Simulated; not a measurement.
# Ag2O (Pn-3m): reference runs

How does Ag2O come out in PBE? The cell is run as given and disturbed.

All numbers are computed with an electronic-structure code; they aren't measurements. Logs are shortened: lines on timing, memory, paths and dates and some standing lists are left out, and cuts for length are marked.

### 1 Starting point

The structure is cubic, space group Pn-3m (No. 224). Conventional cell: a = 4.718 Å, b = 4.718 Å, c = 4.718 Å, α = 90.00°, β = 90.00°, γ = 90.00°. Around Ag (site symmetry -3m) lie 2 O at 2.04 Å. O (site symmetry -43m) is surrounded by 4 Ag at 2.04 Å.

### 2 Single point, PBE

input.yaml

```yaml
crystal:
  lattice:
    - [4.718, 0.0, 0.0]
    - [0.0, 4.718, 0.0]
    - [0.0, 0.0, 4.718]
  atoms:
    - { symbol: Ag, position: [0.75, 0.25, 0.75] }
    - { symbol: Ag, position: [0.75, 0.75, 0.25] }
    - { symbol: Ag, position: [0.25, 0.75, 0.75] }
    - { symbol: Ag, position: [0.25, 0.25, 0.25] }
    - { symbol: O, position: [0.5, 0.5, 0.5] }
    - { symbol: O, position: [0.0, 0.0, 0.0] }
hamiltonian:
  xc: pbe
  pseudopotentials: { kind: paw }
kpoints:
  mp_grid: { grid: [6, 6, 6] }
scf:
  occupations: { method: fermi_dirac, width: 0.05 }
output:
  forces: true
  stress: true
  eigenvalues: true
```

Potentials or basis: built-in PAW.

Started as:

```
> dft run input.yaml --threads 2 --pin off --max-ram 5120MiB --backend cpu --events-out ev --progress --plain --runs-dir out
```

What it wrote:

```text
Warning: RAYON_NUM_THREADS=2 ignored (pool sized by the plan → 2); use --threads N
Engine: dft, aarch64-unknown-linux-gnu
Pseudopotentials: kind: paw
Pseudopotential: Ag, paw, valence charge 19, recommended cutoff 420 eV (normal), Ag.paw
Pseudopotential: O, paw, valence charge 6, recommended cutoff 420 eV (normal), O.paw
Functional definition: PBE
  parameter kappa = 0.804
  parameter beta = 0.06672455060314922
  exchange = pbe_x(kappa = kappa, mu = beta*pi^2/3)
  correlation = pbe_c(beta = beta)
Crystal: 6 atoms, lattice volume = 105.020 Å³
Basis set: ecut = 420 eV, 2103 PW (Γ), exchange–correlation on 64×64×64 points (8 copies of the dense FFT grid, shifted against one another)
Bands: 53, of which v1, the nominal top of the filled ones, is band 44 counted from 1 (43 counted from 0)
Symmetry: 48 space group operations
Space group: Pn-3m (ITA 224), of the structure as read, at distance tolerance 4.7e-5 Å
k-points: 20 of 216
Non-local potential: Ag, projectors of the file, l = 0: 3, l = 1: 2, l = 2: 2, l = 3: 1
Non-local potential: O, projectors of the file, l = 0: 2, l = 1: 2, l = 2: 1
PAW form: soft (Blöchl's): semilocal exchange-correlation on the pseudo side does not see the compensation charge
PAW one-centre angular grid: Ag, 590 points (default); XC on 64 Gauss nodes
PAW one-centre angular grid: O, 110 points (default); XC on 64 Gauss nodes
Initial density: superposition of atomic densities (neutral atoms: chi_scale 0, normalization atom), corrected by the library's trained network
Initial wavefunctions: pseudopotential atomic-orbital guess
Functional: x = pbe(κ = 0.804, μ = 0.2195149727645171), c = pbe(β = 0.06672455060314922)
SCF iter   1: F=—  HF=-31492.596071 eV  |F-HF|=—  |Δ(HF+E_count)|=         —  Δρ=3.46e-3  dr2=1.66e-2  ethr=1.77e-3  ⟨swp⟩=6.0  Hψ=3415  notcnv=0  defer=3
preconditioner: auto → Resta (q_TF=auto, 2.649 Å⁻¹)  ε∞=8.0  [insulator: Δε(μ)=0.329 eV  Ē_g=10.236 eV  σ=0.050 eV  W_gap=0.78  n_scr=26 (ndim 8)  ℏωp=27.1 eV  f_vac=0.035  D(μ)=0.18/eV (n_scr^D=0)  ε∞_Penn≈8.0]
SCF iter   2: F=—  HF=-31492.596120 eV  |F-HF|=—  |Δ(HF+E_count)|=   4.84e-5  Δρ=1.34e-3  dr2=1.71e-3  ethr=1.88e-5  ⟨swp⟩=2.5  Hψ=1789  notcnv=0  defer=23
SCF iter   3: F=—  HF=-31492.595938 eV  |F-HF|=—  |Δ(HF+E_count)|=   1.82e-4  Δρ=5.94e-4  dr2=6.52e-4  ethr=1.94e-6  ⟨swp⟩=2.3  Hψ=1315  notcnv=0  defer=9
automatic band count: iteration 3 solves 52 bands in place of 53: the levels show a gap, and the empty bands left out lie too high to hold charge; the band table lists the bands solved (type scf.n_extra_bands for more)
SCF iter   4: F=—  HF=-31492.595872 eV  |F-HF|=—  |Δ(HF+E_count)|=   6.55e-5  Δρ=2.19e-4  dr2=4.62e-5  ethr=7.41e-7  ⟨swp⟩=2.2  Hψ=1548  notcnv=0  defer=9
SCF iter   5: F=—  HF=-31492.595716 eV  |F-HF|=—  |Δ(HF+E_count)|=   1.56e-4  Δρ=8.89e-5  dr2=4.86e-6  ethr=5.25e-8  ⟨swp⟩=2.0  Hψ=1535  notcnv=0  defer=9
SCF iter   6: F=—  HF=-31492.595719 eV  |F-HF|=—  |Δ(HF+E_count)|=   3.01e-6  Δρ=1.70e-5  dr2=1.79e-7  ethr=5.52e-9  ⟨swp⟩=2.0  Hψ=1523  notcnv=0  defer=9
SCF iter   7: F=-31492.595719 eV  HF=-31492.595719 eV  |F-HF|=3.90e-9  |Δ(HF+E_count)|=   1.12e-7  Δρ=4.66e-6  dr2=1.26e-8  ethr=1.14e-10  ⟨swp⟩=7.5  Hψ=3815  notcnv=0
SCF 1 converged in 7 iterations: F = -31492.595719 eV  dr2 = 1.26e-8
SCF converged after 7 iterations
Free energy (F): -31492.595719 eV
Harris-Foulkes:  -31492.595719 eV  (|F-HF|=3.90e-9)
Internal energy: -31492.593911 eV  (E = F + TS)
E sigma→0 (E₀):  -31492.594815 eV
Entropy (-TS):   -0.001808 eV (-0.301 meV/atom)
Fermi energy:    11.063645 eV
--- Per-component energies (eV) ---
  E_band       = -1329.209451
  E_kinetic    = 2456.655762
  E_local      = -11637.271735  (includes V_loc(G=0)·N_el)
  E_nonlocal   = 422.159895
  E_hartree    = 5135.506500
  E_xc         = -881.977099
  E_vxc        = -1120.939911  (∫ρ·V_xc dr)
  E_paw        = -15926.608560  (= ΣΔE_a)
  E_vpaw       = -1720.824462  (= ΣTr[D̂ρ^β])
  E_aug_tail   = 0.006179  (compensation charges beyond the density's cutoff)
  E_ewald      = -11061.064854
  E_smearing   = -0.001808  (= −TS)
  E_closure    = -0.000000  (closes the sum)
  Σ components = -31492.595719   (vs F -31492.595719, Δ=0.00e0)
--- Forces (eV/Å), atoms counted from 1 ---
  atom   1  Ag     0.00000000    -0.00000000    -0.00000000
  atom   2  Ag     0.00000000    -0.00000000    -0.00000000
  atom   3  Ag     0.00000000    -0.00000000    -0.00000000
  atom   4  Ag     0.00000000    -0.00000000    -0.00000000
  atom   5  O      0.00000000    -0.00000000     0.00000000
  atom   6  O      0.00000000    -0.00000000     0.00000000
  max |Σ_I F_I| component: 3.47e-18 eV/Å
--- Stress (GPa, compression-positive) ---
        4.866665       0.000000       0.000000
        0.000000       4.866665       0.000000
        0.000000       0.000000       4.866665
  P = ⅓ Tr σ = 4.8667 GPa (48.667 kbar)
--- Band table (eV; the first three rows and the last of 20) ---
  k-point 0: bands = ["-80.0734", "-80.0709", "-80.0709", "-80.0709", "-43.6733", "-43.6452", "-43.6452", "-43.6452", "-43.5415", "-43.5415", "-43.5266", "-43.5266", "-43.5266", "-43.5197", "-43.5197", "-43.5197", "-7.9806", "-7.2606", "4.0493", "4.0493", "4.0493", "6.3003", "6.6568", "6.6568", "6.8695", "6.8695", "6.8695", "7.2166", "7.2166", "7.2166", "7.7832", "7.7832", "7.9530", "7.9530", "7.9530", "8.1538", "8.1538", "8.1538", "8.3316", "8.3316", "8.3316", "10.9711", "10.9711", "10.9711", "11.0016", "12.9715", "12.9715", "18.2586", "18.2586", "18.2586", "19.5681", "19.6719"]
  k-point 1: bands = ["-80.0732", "-80.0711", "-80.0709", "-80.0709", "-43.6713", "-43.6470", "-43.6451", "-43.6451", "-43.5405", "-43.5401", "-43.5276", "-43.5263", "-43.5263", "-43.5211", "-43.5200", "-43.5200", "-7.9349", "-7.3117", "4.1431", "4.1431", "4.1818", "6.3841", "6.4461", "6.4461", "6.4705", "6.7294", "6.9056", "7.1462", "7.3243", "7.3243", "7.8083", "7.8628", "7.8833", "8.0313", "8.0313", "8.0906", "8.1827", "8.2673", "8.2673", "8.4649", "8.4649", "10.2377", "10.8846", "10.8846", "11.3269", "13.3525", "13.5504", "17.7251", "18.1745", "18.1745", "18.8284", "19.3395"]
  k-point 2: bands = ["-80.0728", "-80.0715", "-80.0709", "-80.0709", "-43.6662", "-43.6521", "-43.6450", "-43.6450", "-43.5378", "-43.5361", "-43.5303", "-43.5255", "-43.5255", "-43.5252", "-43.5210", "-43.5210", "-7.8084", "-7.4490", "4.3899", "4.3899", "4.5596", "5.8057", "5.8427", "5.8427", "6.7761", "6.9440", "6.9852", "7.1953", "7.4902", "7.4902", "7.6972", "7.7152", "7.8774", "7.9479", "7.9479", "7.9773", "8.0737", "8.2259", "8.2259", "9.0357", "9.0357", "9.1375", "10.6606", "10.6606", "12.1164", "13.7498", "14.3422", "17.2714", "18.0064", "18.0064", "18.0278", "18.8271"]
  k-point 19: bands = ["-80.0717", "-80.0715", "-80.0715", "-80.0715", "-43.6743", "-43.6452", "-43.6452", "-43.6452", "-43.5396", "-43.5396", "-43.5396", "-43.5206", "-43.5206", "-43.5204", "-43.5204", "-43.5204", "-7.9238", "-7.2915", "4.1922", "4.1922", "4.1922", "6.6948", "6.6948", "6.6948", "6.7035", "6.7035", "6.7035", "7.2379", "7.2379", "7.4007", "7.4007", "7.4007", "7.9351", "7.9351", "7.9351", "8.1682", "8.1682", "8.1682", "8.2497", "8.2497", "9.2219", "10.2772", "10.2772", "10.2772", "13.5152", "13.5152", "13.5152", "15.8502", "15.8502", "15.8502", "16.7982", "17.1540"]
```

It took 2.6 s on 2 threads of Arm Neoverse V1, shared host; peak memory 0.4 GiB.

Results:

```yaml
Free_energy: -31492.5957 eV
Pressure: 4.9 GPa
Band_gap_on_the_k_mesh: none (metal or under the smearing width)
```

Levels at points of the mesh, in eV from the Fermi level:
```tsv
k point	band 41	band 42	band 43	band 44	band 45	band 46	band 47	band 48
(0.00, 0.00, 0.00)	-2.73	-0.09	-0.09	-0.09	-0.06	1.91	1.91	7.19
(0.00, 0.00, -0.50)	-1.72	-1.72	-0.57	-0.57	1.99	1.99	4.64	4.64
(0.00, -0.50, -0.50)	-1.74	-1.74	-0.92	-0.92	2.00	2.00	3.64	3.64
(-0.50, -0.50, -0.50)	-1.84	-0.79	-0.79	-0.79	2.45	2.45	2.45	4.79
```

### 3 Single point, PBE (atoms moved at random, drawn with an rms of 0.05 Å)

input.yaml

```yaml
crystal:
  lattice:
    - [4.718, 0.0, 0.0]
    - [0.0, 4.718, 0.0]
    - [0.0, 0.0, 4.718]
  atoms:
    - { symbol: Ag, position: [0.738951, 0.246481, 0.75467] }
    - { symbol: Ag, position: [0.749495, 0.762976, 0.247115] }
    - { symbol: Ag, position: [0.255824, 0.757658, 0.743923] }
    - { symbol: Ag, position: [0.242948, 0.257849, 0.244491] }
    - { symbol: O, position: [0.499064, 0.498358, 0.493322] }
    - { symbol: O, position: [0.009297, -0.009425, 0.010826] }
hamiltonian:
  xc: pbe
  pseudopotentials: { kind: paw }
kpoints:
  mp_grid: { grid: [6, 6, 6] }
scf:
  occupations: { method: fermi_dirac, width: 0.05 }
output:
  forces: true
  stress: true
  eigenvalues: true
  write_density: true
  write_potential: true
  elf: true
  volumetric_format: npy
```

Potentials or basis: built-in PAW.

Started as:

```
> dft run input.yaml --threads 2 --pin off --max-ram 5120MiB --backend cpu --events-out ev --progress --plain --runs-dir out
```

It took 34 s on 2 threads of Arm Neoverse V1, shared host; peak memory 0.64 GiB.

The run converged. Its results:

```
Free energy            : -31492.5074 eV
Pressure               : 5.2 GPa
Largest force          : 1.297 eV/Å
Band gap on the k mesh : none (metal or under the smearing width)
```

Forces in eV/Å, atoms in the order of the input:
```
Ag   0.409 -0.337  0.306
Ag  -0.684 -0.798  0.706
Ag   0.090 -0.170 -0.073
Ag   0.251  0.168  0.227
O    0.133  0.408 -0.112
O   -0.199  0.729 -1.054
```

Stress tensor (GPa, compression positive):
```
 5.22  1.79 -0.81
 1.79  5.11  0.77
-0.81  0.77  5.12
```

Levels at points of the mesh, in eV from the Fermi level:
| k point | band 42 | band 43 | band 44 | band 45 | band 46 | band 47 |
| --- | --- | --- | --- | --- | --- | --- |
| (0.00, 0.00, 0.00) | -0.15 | -0.10 | -0.08 | -0.04 | 1.92 | 1.93 |
| (0.00, 0.00, -0.50) | -1.54 | -0.67 | -0.47 | 1.88 | 2.08 | 4.61 |
| (0.00, -0.50, 0.00) | -1.60 | -0.63 | -0.52 | 1.93 | 2.02 | 4.57 |
| (0.00, -0.50, -0.50) | -1.62 | -0.97 | -0.85 | 1.90 | 2.09 | 3.60 |
| (-0.50, 0.00, 0.00) | -1.60 | -0.61 | -0.53 | 1.92 | 2.03 | 4.60 |
| (-0.50, 0.00, -0.50) | -1.64 | -0.92 | -0.89 | 1.91 | 2.06 | 3.61 |
| (-0.50, -0.50, 0.00) | -1.60 | -0.93 | -0.87 | 1.94 | 2.06 | 3.54 |
| (-0.50, -0.50, -0.50) | -0.80 | -0.79 | -0.78 | 2.36 | 2.43 | 2.63 |
